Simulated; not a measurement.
# BiO (R3m): convergence with smearing width

Aim: find how far smearing width must go before the results for BiO settle, at r2SCAN. This setting moves, with any that are tied to it; all else stays.

Program: an electronic-structure code. These are calculated values, not measurements. Logs are shortened: lines on timing, memory, paths and dates and some standing lists are left out, and cuts for length are marked.

### Step 1. The structure

It takes space group R3m (No. 160, trigonal). Conventional cell: a = 4.000 Å, b = 4.000 Å, c = 9.367 Å, α = 90.00°, β = 90.00°, γ = 120.00°. Bi (site symmetry 3m) is surrounded by 4 O at 2.41 to 2.44 Å. O (site symmetry 3m) is surrounded by 4 Bi at 2.41 to 2.44 Å.

The cell comes from a database or a generator and needn't be the stable form of this composition.

### Step 2. With smearing width 0.3 eV

input.yaml

```yaml
crystal:
  lattice:
    - [1.9998985427, 1.154641962, 3.1223286876]
    - [-1.9998985427, 1.154641962, 3.1223286876]
    - [0.0, -2.309283924, 3.1223286876]
  atoms:
    - { symbol: Bi, position: [0.007272, 0.007272, 0.007272] }
    - { symbol: O, position: [0.267728, 0.267728, 0.267728] }
hamiltonian:
  xc: r2scan
  pseudopotentials: { kind: paw_fr }
magnetization:
  noncollinear: true
  spin_orbit: true
kpoints:
  mp_grid: { grid: [7, 7, 7] }
scf:
  occupations: { method: gaussian, width: 0.3 }
output:
  forces: true
  stress: true
  eigenvalues: true
```

Potentials or basis: built-in PAW.

On the command line:

```bash
$ dft run input.yaml --threads 2 --pin off --max-ram 5632MiB --backend cpu --events-out ev --progress --plain --runs-dir out
```

It took 16 s on 2 threads of Arm Neoverse V1, shared host; peak memory 0.61 GiB.

What came out:

```
Free energy            : -12944.0602 eV
Pressure               : 0.5 GPa
Largest force          : 0.068 eV/Å
Band gap on the k mesh : none (metal or under the smearing width)
```

### Step 3. With smearing width 0.2 eV

input.yaml: that of step 2 with these lines changed.

```diff
@@ -17,3 +17,3 @@
 scf:
-  occupations: { method: gaussian, width: 0.3 }
+  occupations: { method: gaussian, width: 0.2 }
 output:
```

Potentials or basis: built-in PAW.

On the command line:

```bash
$ dft run input.yaml --threads 2 --pin off --max-ram 5632MiB --backend cpu --events-out ev --progress --plain --runs-dir out
```

Run time: 17 s. Hardware: 2 threads of Arm Neoverse V1, shared host; peak memory 0.61 GiB.

What came out:

```
Free energy            : -12944.0374 eV
Pressure               : 0.5 GPa
Largest force          : 0.079 eV/Å
Band gap on the k mesh : none (metal or under the smearing width)
```

### Step 4. With smearing width 0.15 eV

input.yaml: that of step 3 with these lines changed.

```diff
@@ -17,3 +17,3 @@
 scf:
-  occupations: { method: gaussian, width: 0.2 }
+  occupations: { method: gaussian, width: 0.15 }
 output:
```

On the command line:

```bash
$ dft run input.yaml --threads 2 --pin off --max-ram 5632MiB --backend cpu --events-out ev --progress --plain --runs-dir out
```

Run time: 17 s. Hardware: 2 threads of Arm Neoverse V1, shared host; peak memory 0.61 GiB.

Results:

- Free energy: -12944.0291 eV
- Pressure: 0.5 GPa
- Largest force: 0.084 eV/Å
- Band gap on the k mesh: none (metal or under the smearing width)

### Step 5. With smearing width 0.1 eV

input.yaml: that of step 4 with these lines changed.

```diff
@@ -17,3 +17,3 @@
 scf:
-  occupations: { method: gaussian, width: 0.15 }
+  occupations: { method: gaussian, width: 0.1 }
 output:
```

On the command line:

```bash
$ dft run input.yaml --threads 2 --pin off --max-ram 5632MiB --backend cpu --events-out ev --progress --plain --runs-dir out
```

Run time: 17 s. Hardware: 2 threads of Arm Neoverse V1, shared host; peak memory 0.61 GiB.

Results:

```yaml
Free_energy: -12944.0234 eV
Pressure: 0.5 GPa
Largest_force: 0.089 eV/Å
Band_gap_on_the_k_mesh: none (metal or under the smearing width)
```

### Step 6. With smearing width 0.05 eV

input.yaml: that of step 5 with these lines changed.

```diff
@@ -17,3 +17,3 @@
 scf:
-  occupations: { method: gaussian, width: 0.1 }
+  occupations: { method: gaussian, width: 0.05 }
 output:
```

Potentials or basis: built-in PAW.

On the command line:

```bash
$ dft run input.yaml --threads 2 --pin off --max-ram 5632MiB --backend cpu --events-out ev --progress --plain --runs-dir out
```

Wall time 17 s (2 threads of Arm Neoverse V1, shared host); peak memory 0.61 GiB.

Results (log left out):

```
Free energy            : -12944.0200 eV
Pressure               : 0.4 GPa
Largest force          : 0.091 eV/Å
Band gap on the k mesh : none (metal or under the smearing width)
```

### Step 7. With smearing width 0.025 eV

input.yaml: that of step 6 with these lines changed.

```diff
@@ -17,3 +17,3 @@
 scf:
-  occupations: { method: gaussian, width: 0.05 }
+  occupations: { method: gaussian, width: 0.025 }
 output:
```

On the command line:

```bash
$ dft run input.yaml --threads 2 --pin off --max-ram 5632MiB --backend cpu --events-out ev --progress --plain --runs-dir out
```

Run time: 17 s. Hardware: 2 threads of Arm Neoverse V1, shared host; peak memory 0.61 GiB.

Results (log left out):

```yaml
Free_energy: -12944.0188 eV
Pressure: 0.4 GPa
Largest_force: 0.095 eV/Å
Band_gap_on_the_k_mesh: none (metal or under the smearing width)
```

### Step 8. With smearing width 0.01 eV

input.yaml: that of step 7 with these lines changed.

```diff
@@ -17,3 +17,3 @@
 scf:
-  occupations: { method: gaussian, width: 0.025 }
+  occupations: { method: gaussian, width: 0.01 }
 output:
```

On the command line:

```bash
$ dft run input.yaml --threads 2 --pin off --max-ram 5632MiB --backend cpu --events-out ev --progress --plain --runs-dir out
```

Run time: 17 s. Hardware: 2 threads of Arm Neoverse V1, shared host; peak memory 0.61 GiB.

The run converged. Its results:

```yaml
Free_energy: -12944.0183 eV
Pressure: 0.4 GPa
Largest_force: 0.095 eV/Å
Band_gap_on_the_k_mesh: none (metal or under the smearing width)
```

### Step 9. With smearing width 0.005 eV

input.yaml: that of step 8 with these lines changed.

```diff
@@ -17,3 +17,3 @@
 scf:
-  occupations: { method: gaussian, width: 0.01 }
+  occupations: { method: gaussian, width: 0.005 }
 output:
```

Potentials or basis: built-in PAW.

On the command line:

```bash
$ dft run input.yaml --threads 2 --pin off --max-ram 5632MiB --backend cpu --events-out ev --progress --plain --runs-dir out
```

The program printed:

```text
Warning: RAYON_NUM_THREADS=2 ignored (pool sized by the plan → 2); use --threads N
Engine: dft, aarch64-unknown-linux-gnu
Pseudopotentials: kind: paw_fr
Pseudopotential: Bi, paw_fr, valence charge 15, recommended cutoff 500 eV (meta_gga), Bi.paw#standard-fr
Pseudopotential: O, paw_fr, valence charge 6, recommended cutoff 500 eV (meta_gga), O.paw#standard-fr
Functional definition: r2SCAN
  parameter k0 = 0.174
  parameter k1 = 0.065
  parameter a1 = 4.9479
  exchange = r2scan_x(k0 = k0, k1 = k1, a1 = a1)
  correlation = r2scan_c
non-collinear run that drives no moment, with spin-orbit: no starting moment large enough to seed its density (crystal.atoms[].spin), no starting occupations that ask for one, no magnetisation constraint and no magnetic field, so the semilocal B_xc is pinned to zero
Crystal: 2 atoms, lattice volume = 43.260 Å³
Basis set: ecut = 500 eV, 1097 PW (Γ), exchange–correlation on 120×120×120 points (64 copies of the dense FFT grid, shifted against one another)
Bands: 30, of which v1, the nominal top of the filled ones, is band 21 counted from 1 (20 counted from 0)
Symmetry: 6 space group operations + 6 with time reversal
Magnetic group: BNS 160.66 (UNI 1296), of the structure as read, at distance tolerance 3.5e-5 Å
k-points: 44 of 343 (time reversal used)
Projection manifold: j_resolved (fully-relativistic pseudo-atomic orbitals)
Non-local potential: Bi, projectors of the file, l = 0: 2, l = 1: 4, l = 2: 4, l = 3: 4
Non-local potential: O, projectors of the file, l = 0: 2, l = 1: 4, l = 2: 2
PAW form: soft (Blöchl's): semilocal exchange-correlation on the pseudo side does not see the compensation charge
PAW frozen core: Bi, regenerated for the run's functional (the file was generated under x = pbe(κ = 0.804, μ = 0.2195149727645171), c = pbe(β = 0.06672455060314922))
PAW frozen core: O, regenerated for the run's functional (the file was generated under x = pbe(κ = 0.804, μ = 0.2195149727645171), c = pbe(β = 0.06672455060314922))
PAW one-centre angular grid: Bi, 590 points (default); XC on 285 of its mesh's 2899 points in the sphere
PAW one-centre angular grid: O, 302 points (default); XC on 160 Gauss nodes
Initial density: superposition of atomic densities (chi_scale 0.1, normalization cell, long waves kept (reshape's long-wave potential 0.00 eV rms))
Initial wavefunctions: pseudopotential atomic-orbital guess
Functional: x = r2scan, c = r2scan; τ floored in thin density (d = 2e-4 eV/Å³)
iter 1 solved again at ethr=1.94e-3 eV; its pass at ethr=3.10e-3 eV (dr2=4.07e-1 eV) is discarded
SCF iter   1: F=—  HF=-12944.060176 eV  |F-HF|=—  |Δ(HF+E_count)|=         —  Δρ=3.40e-2  dr2=4.03e-1  dr2_τ=3.60e-3  dr2_m=0.00e0 (ungated)  ethr=1.94e-3  |M|=0.00e0 ∫|m|=0.00e0 μB  |m|>n=0.0e0 m-floor=0.0e0 τ_xc=0.0e0  β_m=0.30  ⟨swp⟩=1.5  Hψ=8945  notcnv=0
preconditioner: auto → none  [insulator: Δε(μ)=0.010 eV  Ē_g=10.790 eV  σ=0.005 eV  W_gap=0.81  n_scr=14 (ndim 8)  ℏωp=16.9 eV  f_vac=0.004  D(μ)=3.51/eV (n_scr^D=50)  ε∞_Penn≈3.5]
SCF iter   2: F=—  HF=-12944.006923 eV  |F-HF|=—  |Δ(HF+E_count)|=   5.33e-2  Δρ=1.80e-2  dr2=1.35e-1  dr2_τ=1.78e-3  dr2_m=0.00e0 (ungated)  ethr=1.92e-3  |M|=0.00e0 ∫|m|=0.00e0 μB  |m|>n=0.0e0 m-floor=0.0e0 τ_xc=0.0e0  β_m=0.42  ⟨swp⟩=3.1  Hψ=2684  notcnv=0  defer=1
SCF iter   3: F=—  HF=-12944.017985 eV  |F-HF|=—  |Δ(HF+E_count)|=   1.11e-2  Δρ=1.54e-2  dr2=6.14e-2  dr2_τ=3.16e-3  dr2_m=0.00e0 (ungated)  ethr=6.44e-4  |M|=0.00e0 ∫|m|=0.00e0 μB  |m|>n=0.0e0 m-floor=0.0e0 τ_xc=0.0e0  β_m=0.38  ⟨swp⟩=3.5  Hψ=2811  notcnv=0  defer=72
SCF iter   4: F=—  HF=-12944.015409 eV  |F-HF|=—  |Δ(HF+E_count)|=   2.58e-3  Δρ=3.84e-3  dr2=3.18e-3  dr2_τ=7.11e-5  dr2_m=0.00e0 (ungated)  ethr=2.92e-4  |M|=0.00e0 ∫|m|=0.00e0 μB  |m|>n=0.0e0 m-floor=0.0e0 τ_xc=0.0e0  β_m=0.56  ⟨swp⟩=2.4  Hψ=1959  notcnv=0  defer=130
SCF iter   5: F=—  HF=-12944.018075 eV  |F-HF|=—  |Δ(HF+E_count)|=   2.67e-3  Δρ=5.64e-4  dr2=8.82e-5  dr2_τ=1.62e-6  dr2_m=0.00e0 (ungated)  ethr=1.51e-5  |M|=0.00e0 ∫|m|=0.00e0 μB  |m|>n=0.0e0 m-floor=0.0e0 τ_xc=0.0e0  β_m=0.64  ⟨swp⟩=3.2  Hψ=2419  notcnv=0  defer=138
SCF iter   6: F=—  HF=-12944.018209 eV  |F-HF|=—  |Δ(HF+E_count)|=   1.34e-4  Δρ=1.88e-4  dr2=1.70e-5  dr2_τ=1.74e-7  dr2_m=0.00e0 (ungated)  ethr=4.20e-7  |M|=0.00e0 ∫|m|=0.00e0 μB  |m|>n=0.0e0 m-floor=0.0e0 τ_xc=0.0e0  β_m=0.66  ⟨swp⟩=2.2  Hψ=2263  notcnv=0  defer=138
SCF iter   7: F=—  HF=-12944.018218 eV  |F-HF|=—  |Δ(HF+E_count)|=   8.84e-6  Δρ=4.24e-5  dr2=8.99e-7  dr2_τ=1.50e-8  dr2_m=0.00e0 (ungated)  ethr=8.07e-8  |M|=0.00e0 ∫|m|=0.00e0 μB  |m|>n=0.0e0 m-floor=0.0e0 τ_xc=0.0e0  β_m=0.68  ⟨swp⟩=2.0  Hψ=2130  notcnv=0  defer=138
SCF iter   8: F=-12944.018219 eV  HF=-12944.018219 eV  |F-HF|=2.90e-8  |Δ(HF+E_count)|=   7.89e-7  Δρ=1.40e-5  dr2=5.06e-8  dr2_τ=4.04e-10  dr2_m=0.00e0 (ungated)  ethr=4.76e-10  |M|=0.00e0 ∫|m|=0.00e0 μB  |m|>n=0.0e0 m-floor=0.0e0 τ_xc=0.0e0  ⟨swp⟩=9.6  Hψ=7330  notcnv=0
SCF 1 converged in 8 iterations: F = -12944.018219 eV  dr2 = 5.06e-8
SCF converged after 8 iterations
Magnetization: |M| = 0.0000 μB,  M = (+0.0000, +0.0000, +0.0000) μB
Absolute magnetization: 0.0000 μB (∫|m|)
  site 0: m = (+0.0000, +0.0000, +0.0000) μB, |m| = 0.0000 μB  (R = 0.99 Å)
  site 1: m = (+0.0000, +0.0000, +0.0000) μB, |m| = 0.0000 μB  (R = 0.99 Å)
Free energy (F): -12944.018219 eV
Harris-Foulkes:  -12944.018219 eV  (|F-HF|=2.90e-8)
Internal energy: -12944.018138 eV  (E = F + TS)
E sigma→0 (E₀):  -12944.018178 eV
Entropy (-TS):   -0.000081 eV (-0.041 meV/atom)
Fermi energy:    9.624295 eV
--- Per-component energies (eV) ---
  E_band       = -130.315270
  E_kinetic    = 475.765443
  E_local      = -1899.250774  (includes V_loc(G=0)·N_el)
  E_nonlocal   = 611.651416
  E_hartree    = 629.106661
  E_xc         = -214.687905
  E_vxc        = -262.680326  (∫ρ·V_xc dr)
  E_paw        = -10814.037494  (= ΣΔE_a)
  E_vpaw       = -331.809165  (= ΣTr[D̂ρ^β])
  E_aug_tail   = 0.000720  (compensation charges beyond the density's cutoff)
  E_vtau       = 17.791417  (kinetic-family band-sum trace: ∫τ·v_τ [+ j·A + Jᵃ·Aᵃ] dr)
  E_ewald      = -1733.383738
  E_core_change = 0.817534  (= ΣΔE_core)
  E_smearing   = -0.000081  (= −TS)
  E_closure    = -0.000000  (closes the sum)
  Σ components = -12944.018219   (vs F -12944.018219, Δ=0.00e0)
--- Forces (eV/Å), atoms counted from 1 ---
  atom   1  Bi     0.00000000     0.00000000    -0.09275864
  atom   2  O     -0.00000000    -0.00000000     0.09271411
  max |Σ_I F_I| component: 4.45e-5 eV/Å
--- Stress (GPa, compression-positive) ---
        0.446309       0.000000      -0.000000
        0.000000       0.446309      -0.000000
       -0.000000       0.000000       0.079818
  P = ⅓ Tr σ = 0.3241 GPa (3.241 kbar)
--- Band table (eV; the first three rows and the last of 44) ---
  k-point 0: bands = ["-16.3112", "-16.3112", "-16.3038", "-16.3038", "-13.3338", "-13.3338", "-13.3091", "-13.3091", "-13.3011", "-13.3011", "-10.9845", "-10.9845", "-0.6965", "-0.6965", "5.1301", "5.1301", "5.2828", "5.2828", "5.4906", "5.4906", "10.1804", "10.1804", "12.9962", "12.9962", "13.2430", "13.2430", "15.7537", "15.7537", "20.3822", "20.3822"]
  k-point 1: bands = ["-16.3121", "-16.3115", "-16.3030", "-16.3025", "-13.3491", "-13.3408", "-13.3159", "-13.3126", "-13.2987", "-13.2944", "-10.8654", "-10.8605", "-0.8980", "-0.8960", "5.0063", "5.0309", "5.2703", "5.3161", "5.3671", "5.4482", "9.9985", "10.1631", "12.1806", "12.3617", "13.2577", "13.2728", "17.0873", "17.1239", "19.6315", "19.6643"]
  k-point 2: bands = ["-16.3132", "-16.3129", "-16.3013", "-16.3003", "-13.3814", "-13.3747", "-13.3183", "-13.3171", "-13.2853", "-13.2806", "-10.5787", "-10.5724", "-1.3685", "-1.3662", "4.7494", "4.7502", "5.1365", "5.1441", "5.3269", "5.3369", "9.7744", "9.9289", "11.8232", "12.0007", "13.4050", "13.4102", "17.3236", "17.3415", "19.3081", "19.3765"]
  k-point 43: bands = ["-16.3244", "-16.3123", "-16.2993", "-16.2915", "-13.4466", "-13.4005", "-13.3199", "-13.3067", "-13.2712", "-13.2702", "-10.2110", "-10.1829", "-1.4677", "-1.4640", "3.4078", "3.8742", "4.5083", "4.6166", "5.6121", "5.8607", "9.9728", "9.9769", "11.2170", "11.6422", "12.7441", "12.8506", "17.3128", "17.4674", "19.2210", "19.2259"]
```

It took 17 s on 2 threads of Arm Neoverse V1, shared host; peak memory 0.61 GiB.

Results:

| Item | Value |
| --- | --- |
| Free energy | -12944.0182 eV |
| Pressure | 0.3 GPa |
| Largest force | 0.093 eV/Å |
| Band gap on the k mesh | none (metal or under the smearing width) |

### Step 10. Summary

```
smearing width  energy less the tightest run, at zero smearing (meV/atom)  pressure (GPa)  largest force (eV/Å)  SCF cycles  CPU time (s)  peak memory (GiB)
        0.3 eV                                                      -1.38            0.54                 0.068           8            32               0.61
        0.2 eV                                                      -0.15            0.50                 0.079           8            32               0.61
       0.15 eV                                                      -0.19            0.48                 0.084           8            33               0.61
        0.1 eV                                                      -0.40            0.46                 0.089           8            33               0.61
       0.05 eV                                                      -0.23            0.43                 0.091           8            33               0.61
      0.025 eV                                                      -0.08            0.40                 0.095           8            32               0.61
       0.01 eV                                                      -0.01            0.36                 0.095           8            33               0.61
      0.005 eV                                                       0.00            0.32                 0.093           8            32               0.61
```

Against the tightest run, the energy stays within 1 meV/atom from 0.2 eV on; the pressure stays within 0.1 GPa from 0.025 eV on; the largest force stays within 0.005 eV/Å from 0.1 eV on. Narrower smearing needs a denser k mesh, so at a fixed mesh the narrowest width isn't the most accurate. The tightest run that finished is the yardstick and may itself not be fully converged.

Caveats: the PAW data sets come from PBE, with cores solved anew for the run's functional, which leaves a small shift of forces and pressure.
